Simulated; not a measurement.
**Field gradients at the nuclei in RbLa2TaTi2O10**

The cell is a computed structure from the Materials Project (it need not be an observed phase), taken as it stands.

Space group Cm (No. 8); a = 5.4809, b = 5.4868, c = 15.4924 Å, β = 90.55°.

```
site  Wyckoff  site symmetry       x       y       z
  Rb       2a              m  0.5000  0.0000  0.5075
 La2       2a              m  0.5068  0.0000  0.8425
 La3       2a              m  0.5006  0.0000  0.1306
 Ti4       2a              m  0.9847  0.0000  0.9980
 Ti5       2a              m  0.0003  0.0000  0.7093
  Ta       2a              m  0.9997  0.0000  0.2843
  O7       2a              m  0.9898  0.0000  0.8776
  O8       2a              m  0.9881  0.0000  0.1316
  O9       4b              1  0.2498  0.7505  0.7468
 O11       4b              1  0.7473  0.2496  0.2539
 O13       2a              m  0.9990  0.0000  0.5998
 O14       2a              m  0.0019  0.0000  0.4003
 O15       4b              1  0.7110  0.2374  0.0085
```

One atom of each set is listed; the run and its k-mesh use a cell of 16 atoms with edges of 3.88, 3.88, 15.49 Å.

Method: Kohn–Sham DFT, PBE, plane waves and PAW, scalar-relativistic, 420 eV cutoff, Γ-centred 6×6×2 k-points, Fermi–Dirac smearing 0.02 eV.

Conventions: |V_zz| ≥ |V_yy| ≥ |V_xx|, η = (V_xx − V_yy)/V_zz, C_Q = eQV_zz/h.

⁸⁵Rb: I = 5/2, Q = 276.0 mb; ¹³⁹La: I = 7/2, Q = 206.0 mb; ⁴⁷Ti: I = 5/2, Q = 302.0 mb; ¹⁸¹Ta: I = 7/2, Q = 3170 mb; ¹⁷O: I = 5/2, Q = -25.58 mb. Q values from Pyykkö, Mol. Phys. 116, 1328 (2018).

| site | atoms | first shell | V_zz (10²¹ V/m²) | η | C_Q (MHz) |
| --- | --- | --- | --- | --- | --- |
| Rb | 1 | 8 O at 3.07–3.23 Å | 1.65 | 0.06 | 11.0 |
| La2 | 1 | 4 O at 2.43–2.45 Å; also 6 O at 2.70–3.08 Å | 6.88 | 0.19 | 34.3 |
| La3 | 1 | 12 O at 2.58–2.85 Å | 5.49 | 0.70 | 27.3 |
| Ti4 | 1 | 6 O at 1.87–2.07 Å | -1.38 | 0.72 | -10.1 |
| Ti5 | 1 | 5 O at 1.70–2.03 Å | -2.75 | 0.01 | -20.1 |
| Ta | 1 | 5 O at 1.80–2.00 Å | -4.12 | 0.08 | -316 |
| O7 | 1 | 1 Ti at 1.87 Å; also 1 Ti at 2.61 Å, 4 La at 2.70–2.89 Å | -1.98 | 0.08 | 1.22 |
| O8 | 1 | 1 Ti at 2.07 Å, 1 Ta at 2.37 Å; also 4 La at 2.67–2.81 Å | 0.39 | 0.34 | -0.239 |
| O9 | 2 | 2 Ti at 2.02–2.03 Å, 2 La at 2.43–2.45 Å | 2.33 | 0.56 | -1.44 |
| O11 | 2 | 2 Ta at 1.99–2.00 Å, angle 153°; also 2 La at 2.70–2.74 Å | 2.54 | 0.78 | -1.57 |
| O13 | 1 | 1 Ti at 1.70 Å; also 4 Rb at 3.07–3.11 Å | -2.23 | 0.00 | 1.38 |
| O14 | 1 | 1 Ta at 1.80 Å; also 4 Rb at 3.18–3.23 Å | -4.11 | 0.00 | 2.54 |
| O15 | 2 | 2 Ti at 1.91–1.99 Å, angle 167°; also 3 La at 2.58–3.08 Å | 0.79 | 0.75 | -0.491 |

At Ti5 and Ta V_zz points along its shortest bond, to O (within 4°) in each case. At O7 and O13 V_zz points along its bond to Ti (within 6°) in each case. At O14 V_zz points along its bond to Ta (within 1°).

The largest force is 0.5 eV/Å, so the atoms aren't at the calculated equilibrium and relaxing them would move these values. Without spin–orbit coupling the gradients at and beside Ta can be off by some per cent, at some sites by more. With these PAW files V_zz is typically within 2 to 3 % of all-electron values, but misses above 10 % occur on Ta.

Run time: the run behind this (16 atoms in its input) needed 48 s (wall time) on one thread of Intel Xeon Platinum 8488C (Sapphire Rapids). Launch command: `dft run input.yaml --threads 1 --pin off --max-ram 2560MiB --backend cpu --events-out ev --progress --plain --runs-dir out`. The host was shared with other jobs. The program was a development build.
